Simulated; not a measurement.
**BiPd under changes of volume**

One of the cells (22.043 Å³/atom); the others are scaled copies at fixed shape and fractional positions:

```xyz
4
Lattice="4.2300 0.0000 0.0000 -2.1150 3.6633 0.0000 0.0000 0.0000 5.6900" Properties=species:S:1:pos:R:3 pbc="T T T"
Bi    2.1150    1.2211    4.2675
Bi    0.0000    2.4422    1.4225
Pd    0.0000    0.0000    2.8450
Pd    0.0000    0.0000    0.0000
```

Measurements of this composition are mostly on another form, of space group No. 4.

* Program: an electronic-structure code
* Functional: PBEsol
* Potentials or basis: built-in PAW
* Cutoff: 420 eV (not typed: the program's choice for these potentials)
* k mesh: 7 × 7 × 5
* Occupations: fermi-dirac, width 0.05 eV
* Spin: no spin polarisation

| volume (Å³/atom) | energy over the lowest point (meV/atom) | pressure (GPa) |
| --- | --- | --- |
| 20.720 | 34.09 | 8.2 |
| 21.161 | 15.39 | 5.3 |
| 21.602 | 4.32 | 2.7 |
| 22.043 | 0.00 | 0.4 |
| 22.483 | 1.67 | -1.6 |
| 22.924 | ? | ? |
| 23.365 | 20.28 | -5.0 |

What does the run at 22.924 Å³/atom give?

Energy over the lowest point 8.63 meV/atom; pressure -3.4 GPa.

Worked out: A Birch-Murnaghan fit of order 3 (a polynomial in V^(-2/3)) to the other rows has its minimum at 22.13 Å³/atom with B0 = V·E''(V) = 106 GPa and B' = 5.1 at fixed shape and positions, which overstates the stiffness. It gives 8.63 meV/atom at 22.924 Å³/atom, against the run's 8.63, and -dE/dV = -3.4 GPa, against -3.4.

Energies are extrapolated to zero smearing.

Caveats: the PAW data sets come from PBE, with cores solved anew for the run's functional, which leaves a small shift of forces and pressure.

Timing: 7 timed runs behind this (PBEsol single point; inputs of 4 atoms) took 2.6 to 3.8 s of wall time each (median 2.8 s), on 2 threads of Arm Neoverse V1. Launch command: `dft run input.yaml --threads 2 --pin off --max-ram 5632MiB --backend cpu --events-out ev --progress --plain --runs-dir out`. The hosts were shared, so the times are rough. The program was a development build.
